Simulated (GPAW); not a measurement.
# PrTe (Fm-3m) in GPAW: convergence with k mesh

Aim: find how far k mesh must go before the results for PrTe settle, at PBE+D3. This setting moves, with any that are tied to it; all else stays.

Program: GPAW 26.7.0. These are calculated values, not measurements. Logs are shortened: lines on timing, memory, paths and dates and some standing lists are left out, and cuts for length are marked. The log counts tension as positive stress, the text compression.

## Step 1: The crystal as given

The structure is cubic, space group Fm-3m (No. 225). Conventional cell: a = 6.317 Å, b = 6.317 Å, c = 6.317 Å, α = 90.00°, β = 90.00°, γ = 90.00°. Pr (site symmetry m-3m) has 6 Te at 3.16 Å as nearest neighbours. Around Te (site symmetry m-3m) lie 6 Pr at 3.16 Å.

## Step 2: With k mesh 2 × 2 × 2

File run.py:

```python
import json
import numpy as np
import spglib
from ase.calculators.mixing import SumCalculator
from ase.constraints import FixSymmetry
from ase.filters import FrechetCellFilter
from ase.io import read, write
from ase.optimize import BFGS
from ase.stress import full_3x3_to_voigt_6_stress, voigt_6_to_full_3x3_strain, voigt_6_to_full_3x3_stress
from ase.units import GPa
from dftd3.ase import DFTD3
from gpaw import GPAW, PW

atoms = read('PrTe.xyz')
atoms.set_initial_magnetic_moments([2.0, 0.0])

calc = GPAW(mode=PW(600),
            xc='PBE',
            kpts={'size': (2, 2, 2), 'gamma': True},
            occupations={'name': 'fermi-dirac', 'width': 0.05},
            nbands=22,
            convergence={'density': 1e-06, 'eigenstates': 1e-09},
            maxiter=150,
            symmetry={'tolerance': 0.001},
            txt='gpaw.txt')
atoms.calc = SumCalculator([calc, DFTD3(method='pbe', damping='d3zero')])
atoms.set_constraint(FixSymmetry(atoms))
BFGS(FrechetCellFilter(atoms), trajectory='relax.traj', logfile='-').run(fmax=0.005, steps=40)
atoms.set_constraint()
energy = atoms.get_potential_energy()
forces = atoms.get_forces()
stress = atoms.get_stress()
calc.write('gs.gpw')
write('result.traj', atoms)
print('Cell:', atoms.cell.cellpar().round(4))
print(atoms.get_scaled_positions().round(5))

gpts = tuple(int(n) for n in calc.get_number_of_grid_points())
cell = atoms.cell[:].T
dataset = spglib.get_symmetry((atoms.cell[:], atoms.get_scaled_positions(), atoms.numbers), symprec=1e-4)
rotations = [cell @ w @ np.linalg.inv(cell) for w in dataset['rotations']]
strains, clamped, relaxed = [], [], []
for v in [0, 3]:
    for e in (-0.01, 0.01):
        voigt = np.zeros(6)
        voigt[v] = e
        F = voigt_6_to_full_3x3_strain(voigt)
        a = atoms.copy()
        a.set_cell(atoms.cell[:] @ F, scale_atoms=True)
        c = GPAW(mode=PW(600),
                 xc='PBE',
                 kpts={'size': (2, 2, 2), 'gamma': True},
                 occupations={'name': 'fermi-dirac', 'width': 0.05},
                 nbands=22,
                 convergence={'density': 1e-06, 'eigenstates': 1e-09},
                 maxiter=150,
                 symmetry={'tolerance': 0.001},
                 gpts=gpts,
                 txt=f'strain-{v}{e:+.3f}.txt')
        a.calc = SumCalculator([c, DFTD3(method='pbe', damping='d3zero')])
        s0 = s1 = a.get_stress() - stress
        BFGS(a, logfile=None).run(fmax=0.003, steps=25)
        s1 = a.get_stress() - stress
        print(v, e, 'clamped', (s0 / GPa).round(3), 'relaxed', (s1 / GPa).round(3), flush=True)
        for R in rotations:  # images under the point group
            eps = R @ (F - np.eye(3)) @ R.T
            strains.append(full_3x3_to_voigt_6_stress(eps) * [1, 1, 1, 2, 2, 2])
            for s, rows in ((s0, clamped), (s1, relaxed)):
                rows.append(full_3x3_to_voigt_6_stress(R @ voigt_6_to_full_3x3_stress(s) @ R.T))

C0, C = (np.linalg.lstsq(np.array(strains), np.array(s), rcond=None)[0].T / GPa for s in (clamped, relaxed))
print('Clamped-ion Cij (GPa):')
print(C0.round(1))
print('Relaxed-ion Cij (GPa):')
print(C.round(1))
json.dump({'clamped': C0.tolist(), 'relaxed': C.tolist()}, open('elastic.json', 'w'))
```

File PrTe.xyz:

```xyz
2
Lattice="0.0000000000 3.1586000000 3.1586000000 3.1586000000 0.0000000000 3.1586000000 3.1586000000 3.1586000000 0.0000000000" Properties=species:S:1:pos:R:3 pbc="T T T"
Pr     0.0000000000      0.0000000000      0.0000000000
Te     3.1586000000      3.1586000000      3.1586000000
```

Potentials or basis: GPAW PAW data sets (gpaw-data 1.2.1), pw.

The run is started by

```
$ OMP_NUM_THREADS=1 python run.py
```

gpaw.txt:

```text
__  _  _
 | _ |_)|_||  |
 |__||  | ||/\| - 26.7.0

Input parameters:
  mode=PW(ecut=600.0),
  convergence={'density': 1e-06, 'eigenstates': 1e-09},
  kpts=MonkhorstPack(size=(2, 2, 2), gamma=True),
  maxiter=150,
  nbands=22,
  occupations=Occupations(name='fermi-dirac', width=0.05),
  symmetry=Symmetry(tolerance=0.001),
  xc=XC(name='PBE')

Diagonalizing LCAO Hamiltonian
Converting LCAO to pw mode

                 Te

       Pr

Atoms  # Å, Bohr magnetons
|   | symbol |        x |        y |        z |    initial magnetic moments |
|---|--------|----------|----------|----------|-----------------------------|
| 0 |     Pr | 0.000000 | 0.000000 | 0.000000 | ( 0.0000,  0.0000,  2.0000) |
| 1 |     Te | 3.158600 | 3.158600 | 3.158600 | ( 0.0000,  0.0000,  0.0000) |

Unit cell  # Å
| periodic |        x |        y |        z |  lengths |    angles |
|----------|----------|----------|----------|----------|-----------|
|      yes | 0.000000 | 3.158600 | 3.158600 | 4.466935 | 60.000000 |
|      yes | 3.158600 | 0.000000 | 3.158600 | 4.466935 | 60.000000 |
|      yes | 3.158600 | 3.158600 | 0.000000 | 4.466935 | 60.000000 |

Number of symmetries: 48
Symmetry operations  # r_c * U_cc + t_c -> r_c
|    | kind |            matrix            |
|----|------|------------------------------|
|  0 |  σ   |  1, 0, 0,  1, 0,-1,  1,-1, 0 |
|  1 |  C2  |  1, 0, 0,  1,-1, 0,  1, 0,-1 |
|  2 |  E   |  1, 0, 0,  0, 1, 0,  0, 0, 1 |
|  3 |  σ   |  1, 0, 0,  0, 0, 1,  0, 1, 0 |
|  4 |  C4  |  1, 0,-1,  1, 0, 0,  1,-1, 0 |
|  5 |  S6  |  1, 0,-1,  1,-1, 0,  1, 0, 0 |
|  6 |  σ   |  1, 0,-1,  0, 1,-1,  0, 0,-1 |
|  7 |  C3  |  1, 0,-1,  0, 0,-1,  0, 1,-1 |
|  8 |  S6  |  1,-1, 0,  1, 0, 0,  1, 0,-1 |
[... 171 lines left out ...]
|iter:   5| |  -11.107732 | -1.27 | -1.04 |  +1.6364|
[... 358 lines left out ...]

       Pr

Atoms  # Å, Bohr magnetons
|   | symbol |        x |        y |        z |    initial magnetic moments |
|---|--------|----------|----------|----------|-----------------------------|
| 0 |     Pr | 0.000000 | 0.000000 | 0.000000 | ( 0.0000,  0.0000,  2.1237) |
| 1 |     Te | 3.180558 | 3.180558 | 3.180558 | ( 0.0000,  0.0000, -0.0542) |

Unit cell  # Å
| periodic |        x |        y |         z |  lengths |    angles |
|----------|----------|----------|-----------|----------|-----------|
|      yes | 0.000000 | 3.180558 |  3.180558 | 4.497988 | 60.000000 |
|      yes | 3.180558 | 0.000000 |  3.180558 | 4.497988 | 60.000000 |
|      yes | 3.180558 | 3.180558 | -0.000000 | 4.497988 | 60.000000 |

Number of symmetries: 48
Symmetry operations  # r_c * U_cc + t_c -> r_c
|    | kind |            matrix            |
|----|------|------------------------------|
|  0 |  σ   |  1, 0, 0,  1, 0,-1,  1,-1, 0 |
|  1 |  C2  |  1, 0, 0,  1,-1, 0,  1, 0,-1 |
|  2 |  E   |  1, 0, 0,  0, 1, 0,  0, 0, 1 |
|  3 |  σ   |  1, 0, 0,  0, 0, 1,  0, 1, 0 |
|  4 |  C4  |  1, 0,-1,  1, 0, 0,  1,-1, 0 |
|  5 |  S6  |  1, 0,-1,  1,-1, 0,  1, 0, 0 |
|  6 |  σ   |  1, 0,-1,  0, 1,-1,  0, 0,-1 |
|  7 |  C3  |  1, 0,-1,  0, 0,-1,  0, 1,-1 |
|  8 |  S6  |  1,-1, 0,  1, 0, 0,  1, 0,-1 |
[... 164 lines left out ...]
SCF iterations
|iter     | |      energy | eigst |  dens |  magmom |
|---------|-|-------------|-------|-------|---------|
|iter:   1| |  -11.168948 | -0.82 |       |  +2.2500|
|iter:   2| |  -11.144096 | -3.19 | -1.48 |  +2.2501|
|iter:   3| |  -11.109071 | -2.46 | -1.58 |  +2.2492|
|iter:   4| |  -11.106598 | -3.53 | -2.14 |  +2.2494|
|iter:   5| |  -11.106613c| -3.88 | -2.47 |  +2.2497|
|iter:   6| |  -11.106639c| -4.89 | -2.74 |  +2.2500|
|iter:   7| |  -11.106638c| -6.01 | -3.44 |  +2.2500|
|iter:   8| |  -11.106636c| -7.13 | -4.01 |  +2.2500|
|iter:   9| |  -11.106637c| -8.20 | -4.73 |  +2.2500|
|iter:  10| |  -11.106637c| -9.46c| -5.33 |  +2.2500|
|iter:  11| |  -11.106638c| -9.31c| -5.80 |  +2.2500|
|iter:  12| |  -11.106638c| -9.72c| -6.13c|  +2.2500|

Converged in 12 steps
Energy contributions relative to reference atoms: (reference = -436150.230623)

Energy contributions:
  Kinetic:         -25.258548
  Coulomb:          18.236219
  Zero:              1.852015
  External:          0.000000
  Xc:               -5.864474
  Entropy:          -0.143700
  Spinorbit:         0.000000
  ----------------------------
  Free energy:     -11.178488
  Extrapolated:    -11.106638
[... 37 lines left out ...]
Stress tensor  # eV/Ang^3
|         x |         y |         z |
|-----------|-----------|-----------|
| -0.008614 |  0.000000 |  0.000000 |
|  0.000000 | -0.008614 | -0.000000 |
|  0.000000 | -0.000000 | -0.008614 |

Forces  # eV/Ang
|        x |        y |        z |
|----------|----------|----------|
| -0.00000 | -0.00000 | -0.00000 |  # Pr   0
|  0.00000 |  0.00000 |  0.00000 |  # Te   1

# Writing to gs.gpw (mode='')
```

stdout:

```text
Step          Energy          fmax
BFGS:    0      -11.688687        0.243801
BFGS:    1      -11.690319        0.182516
BFGS:    2      -11.691797        0.003802
Cell: [ 4.498  4.498  4.498 60.    60.    60.   ]
[[0.  0.  0. ]
 [0.5 0.5 0.5]]
0 -0.01 clamped [-1.614 -0.086 -0.086  0.     0.     0.   ] relaxed [-1.614 -0.086 -0.086  0.     0.     0.   ]
0 0.01 clamped [1.422 0.084 0.084 0.    0.    0.   ] relaxed [1.422 0.084 0.084 0.    0.    0.   ]
3 -0.01 clamped [-0.003 -0.002 -0.002 -0.244  0.     0.   ] relaxed [-0.003 -0.002 -0.002 -0.244  0.     0.   ]
3 0.01 clamped [-0.003 -0.002 -0.002  0.244 -0.     0.   ] relaxed [-0.003 -0.002 -0.002  0.244 -0.     0.   ]
Clamped-ion Cij (GPa):
[[151.8   8.5   8.5   0.    0.    0. ]
 [  8.5 151.8   8.5   0.    0.   -0. ]
 [  8.5   8.5 151.8   0.    0.    0. ]
 [  0.    0.    0.   24.4  -0.   -0. ]
 [ -0.   -0.   -0.    0.   24.4  -0. ]
 [  0.   -0.   -0.    0.   -0.   24.4]]
Relaxed-ion Cij (GPa):
[[151.8   8.5   8.5   0.    0.    0. ]
 [  8.5 151.8   8.5   0.    0.   -0. ]
 [  8.5   8.5 151.8   0.    0.    0. ]
 [  0.    0.    0.   24.4  -0.   -0. ]
 [ -0.   -0.   -0.    0.   24.4  -0. ]
 [  0.   -0.   -0.    0.   -0.   24.4]]
```

strain-0-0.010.txt:

```text
SCF iterations
|iter     | |      energy | eigst |  dens |  magmom |
|---------|-|-------------|-------|-------|---------|
|iter:   1| |  -18.947701 | +0.32 |       |  +2.0026|
|iter:   2| |  -14.402580 | -1.52 | -0.46 |  +1.9143|
|iter:   3| |  -38.462079 | +0.57 | -0.53 |  +1.0323|
[... 44 lines left out ...]

Fermi level: 8.903
Eigenvalues  # (at kpt = [0.000, 0.000, 0.000])
| band index |      eig [eV] | occ [0-1] |      eig [eV] | occ [0-1] |
|------------|---------------|-----------|---------------|-----------|
|          0 |       -27.478 |     1.000 |       -26.406 |     1.000 |
|          1 |        -9.426 |     1.000 |        -8.616 |     1.000 |
|          2 |        -9.419 |     1.000 |        -8.606 |     1.000 |
|          3 |        -9.419 |
```

Wall time 2.8 min (1 thread of Arm Neoverse V1, shared host); peak memory 0.4 GiB.

What came out:

- Free energy: -11.7636 eV
- Relaxed volume: 32.17 Å³/atom
- Relaxed cell: a = 4.498 Å, b = 4.498 Å, c = 4.498 Å, α = 60.00°, β = 60.00°, γ = 60.00°
- Space group after relaxing (to 0.05 Å): Fm-3m (No. 225)
- Pressure after relaxing: 0.0 GPa
- Band gap on the k mesh: none (metal or under the smearing width)
- Net moment: 2.25 μB per cell
- Site moments: Pr +2.13; Te -0.05 μB
- Elastic constants C11, C12, C44: 152, 8, 24 GPa
- Voigt bulk modulus: 56 GPa
- Bulk modulus (Hill): 56 GPa
- Shear modulus (Hill): 38 GPa
- Young's modulus: 94 GPa
- Poisson's ratio (from the elastic constants): 0.22
- Dispersion energy per atom: -0.293 eV

## Step 3: With k mesh 3 × 3 × 3

run.py, as its differences from that of step 2:

```diff
@@ -18,3 +18,3 @@
             xc='PBE',
-            kpts={'size': (2, 2, 2), 'gamma': True},
+            kpts={'size': (3, 3, 3), 'gamma': True},
             occupations={'name': 'fermi-dirac', 'width': 0.05},
@@ -51,3 +51,3 @@
                  xc='PBE',
-                 kpts={'size': (2, 2, 2), 'gamma': True},
+                 kpts={'size': (3, 3, 3), 'gamma': True},
                  occupations={'name': 'fermi-dirac', 'width': 0.05},
```

PrTe.xyz is that of step 2.

Potentials or basis: GPAW PAW data sets (gpaw-data 1.2.1), pw.

The run is started by

```
$ OMP_NUM_THREADS=1 python run.py
```

Run time: 3.7 min. Hardware: 1 thread of Arm Neoverse V1, shared host; peak memory 0.43 GiB.

What came out:

```yaml
Free_energy: -11.9683 eV
Relaxed_volume: 31.92 Å³/atom
Relaxed_cell: a = 4.486 Å, b = 4.486 Å, c = 4.486 Å, α = 60.00°, β = 60.00°, γ = 60.00°
Space_group_after_relaxing_to_0.05_Å: Fm-3m (No. 225)
Pressure_after_relaxing: 0.0 GPa
Band_gap_on_the_k_mesh: none (metal or under the smearing width)
Net_moment: 2.56 μB per cell
Site_moments: Pr +2.23; Te -0.04 μB
Elastic_constants_C11_C12_C44: 143, 4, 15 GPa
Voigt_bulk_modulus: 51 GPa
Bulk_modulus_Hill: 51 GPa
Shear_modulus_Hill: 30 GPa
Young's_modulus: 74 GPa
Poisson's_ratio_from_the_elastic_constants: 0.26
Dispersion_energy_per_atom: -0.295 eV
```

## Step 4: With k mesh 4 × 4 × 4

run.py, as its differences from that of step 3:

```diff
@@ -18,3 +18,3 @@
             xc='PBE',
-            kpts={'size': (3, 3, 3), 'gamma': True},
+            kpts={'size': (4, 4, 4), 'gamma': True},
             occupations={'name': 'fermi-dirac', 'width': 0.05},
@@ -51,3 +51,3 @@
                  xc='PBE',
-                 kpts={'size': (3, 3, 3), 'gamma': True},
+                 kpts={'size': (4, 4, 4), 'gamma': True},
                  occupations={'name': 'fermi-dirac', 'width': 0.05},
```

PrTe.xyz is that of step 3.

The run is started by

```
$ OMP_NUM_THREADS=1 python run.py
```

It took 7 min on 1 thread of Arm Neoverse V1, shared host; peak memory 0.46 GiB.

Results (log left out):

```yaml
Free_energy: -11.9297 eV
Relaxed_volume: 32.00 Å³/atom
Relaxed_cell: a = 4.490 Å, b = 4.490 Å, c = 4.490 Å, α = 60.00°, β = 60.00°, γ = 60.00°
Space_group_after_relaxing_to_0.05_Å: Fm-3m (No. 225)
Pressure_after_relaxing: 0.0 GPa
Band_gap_on_the_k_mesh: none (metal or under the smearing width)
Net_moment: 2.71 μB per cell
Site_moments: Pr +2.26; Te -0.03 μB
Elastic_constants_C11_C12_C44: 138, 5, 11 GPa
Voigt_bulk_modulus: 50 GPa
Bulk_modulus_Hill: 50 GPa
Shear_modulus_Hill: 25 GPa
Young's_modulus: 63 GPa
Poisson's_ratio_from_the_elastic_constants: 0.29
Dispersion_energy_per_atom: -0.294 eV
```

## Step 5: With k mesh 5 × 5 × 5

run.py, as its differences from that of step 4:

```diff
@@ -18,3 +18,3 @@
             xc='PBE',
-            kpts={'size': (4, 4, 4), 'gamma': True},
+            kpts={'size': (5, 5, 5), 'gamma': True},
             occupations={'name': 'fermi-dirac', 'width': 0.05},
@@ -51,3 +51,3 @@
                  xc='PBE',
-                 kpts={'size': (4, 4, 4), 'gamma': True},
+                 kpts={'size': (5, 5, 5), 'gamma': True},
                  occupations={'name': 'fermi-dirac', 'width': 0.05},
```

PrTe.xyz is that of step 4.

The run is started by

```
$ OMP_NUM_THREADS=1 python run.py
```

It took 8.6 min on 1 thread of Arm Neoverse V1, shared host; peak memory 0.49 GiB.

The run converged. Its results:

- Free energy: -11.9228 eV
- Relaxed volume: 31.86 Å³/atom
- Relaxed cell: a = 4.483 Å, b = 4.483 Å, c = 4.483 Å, α = 60.00°, β = 60.00°, γ = 60.00°
- Space group after relaxing (to 0.05 Å): Fm-3m (No. 225)
- Pressure after relaxing: 0.0 GPa
- Band gap on the k mesh: none (metal or under the smearing width)
- Net moment: 2.58 μB per cell
- Site moments: Pr +2.21; Te -0.03 μB
- Elastic constants C11, C12, C44: 142, 2, 12 GPa
- Voigt bulk modulus: 48 GPa
- Bulk modulus (Hill): 48 GPa
- Shear modulus (Hill): 27 GPa
- Young's modulus: 68 GPa
- Poisson's ratio (from the elastic constants): 0.26
- Dispersion energy per atom: -0.295 eV

## Step 6: With k mesh 6 × 6 × 6

run.py, as its differences from that of step 5:

```diff
@@ -18,3 +18,3 @@
             xc='PBE',
-            kpts={'size': (5, 5, 5), 'gamma': True},
+            kpts={'size': (6, 6, 6), 'gamma': True},
             occupations={'name': 'fermi-dirac', 'width': 0.05},
@@ -51,3 +51,3 @@
                  xc='PBE',
-                 kpts={'size': (5, 5, 5), 'gamma': True},
+                 kpts={'size': (6, 6, 6), 'gamma': True},
                  occupations={'name': 'fermi-dirac', 'width': 0.05},
```

PrTe.xyz is that of step 5.

Potentials or basis: GPAW PAW data sets (gpaw-data 1.2.1), pw.

The run is started by

```
$ OMP_NUM_THREADS=1 python run.py
```

It took 14 min on 1 thread of Arm Neoverse V1, shared host; peak memory 0.67 GiB.

It converged, with:

| Item | Value |
| --- | --- |
| Free energy | -11.9261 eV |
| Relaxed volume | 31.90 Å³/atom |
| Relaxed cell | a = 4.485 Å, b = 4.485 Å, c = 4.485 Å, α = 60.00°, β = 60.00°, γ = 60.00° |
| Space group after relaxing (to 0.05 Å) | Fm-3m (No. 225) |
| Pressure after relaxing | 0.0 GPa |
| Band gap on the k mesh | none (metal or under the smearing width) |
| Net moment | 2.62 μB per cell |
| Site moments | Pr +2.23; Te -0.03 μB |
| Elastic constants C11, C12, C44 | 139, 2, 12 GPa |
| Voigt bulk modulus | 48 GPa |
| Bulk modulus (Hill) | 48 GPa |
| Shear modulus (Hill) | 26 GPa |
| Young's modulus | 66 GPa |
| Poisson's ratio (from the elastic constants) | 0.27 |
| Dispersion energy per atom | -0.295 eV |

## Step 7: With k mesh 7 × 7 × 7

run.py, as its differences from that of step 6:

```diff
@@ -18,3 +18,3 @@
             xc='PBE',
-            kpts={'size': (6, 6, 6), 'gamma': True},
+            kpts={'size': (7, 7, 7), 'gamma': True},
             occupations={'name': 'fermi-dirac', 'width': 0.05},
@@ -51,3 +51,3 @@
                  xc='PBE',
-                 kpts={'size': (6, 6, 6), 'gamma': True},
+                 kpts={'size': (7, 7, 7), 'gamma': True},
                  occupations={'name': 'fermi-dirac', 'width': 0.05},
```

PrTe.xyz is that of step 6.

The run is started by

```
$ OMP_NUM_THREADS=1 python run.py
```

Wall time 19 min (1 thread of Arm Neoverse V1, shared host); peak memory 0.59 GiB.

It converged, with:

```
Free energy                                  : -11.9276 eV
Relaxed volume                               : 31.88 Å³/atom
Relaxed cell                                 : a = 4.484 Å, b = 4.484 Å, c = 4.484 Å, α = 60.00°, β = 60.00°, γ = 60.00°
Space group after relaxing (to 0.05 Å)       : Fm-3m (No. 225)
Pressure after relaxing                      : 0.0 GPa
Band gap on the k mesh                       : none (metal or under the smearing width)
Net moment                                   : 2.60 μB per cell
Site moments                                 : Pr +2.22; Te -0.04 μB
Elastic constants C11, C12, C44              : 139, 3, 13 GPa
Voigt bulk modulus                           : 48 GPa
Bulk modulus (Hill)                          : 48 GPa
Shear modulus (Hill)                         : 27 GPa
Young's modulus                              : 68 GPa
Poisson's ratio (from the elastic constants) : 0.27
Dispersion energy per atom                   : -0.295 eV
```

## Step 8: Result

```
   k mesh  energy less the tightest run, at zero smearing (meV/atom)  largest site moment (μB)  SCF cycles  CPU time (s)  peak memory (GiB)
2 × 2 × 2                                                      81.46                      2.13          20           170                0.4
3 × 3 × 3                                                     -21.69                      2.23          18           220               0.43
4 × 4 × 4                                                      -1.53                      2.26          20           420               0.46
5 × 5 × 5                                                       2.56                      2.21          18           520               0.49
6 × 6 × 6                                                       0.80                      2.23          18           830               0.67
7 × 7 × 7                                                       0.00                      2.22          17          1100               0.59
```

Against the tightest run, the energy stays within 1 meV/atom from 6 × 6 × 6 on; the largest site moment stays within 0.02 μB from 5 × 5 × 5 on. Meshes of other sizes hit other points, so gaps and Fermi surfaces needn't settle smoothly. The tightest run that finished is the yardstick and may itself not be fully converged.

Caveats: the cutoff is short for stress and forces, so pressures can be off by a GPa or more; one-centre terms of the f shell are cut off; the density grid can change from cell to cell, which puts small steps into energies and stress; the magnetic or orbital state may not be the lowest; elastic constants of metals need much finer meshes, so these are rough; spin-orbit coupling is left out, which moves the levels of the heavy elements; without U or exact exchange the f levels are misplaced, which can close gaps and shift moments and volumes.
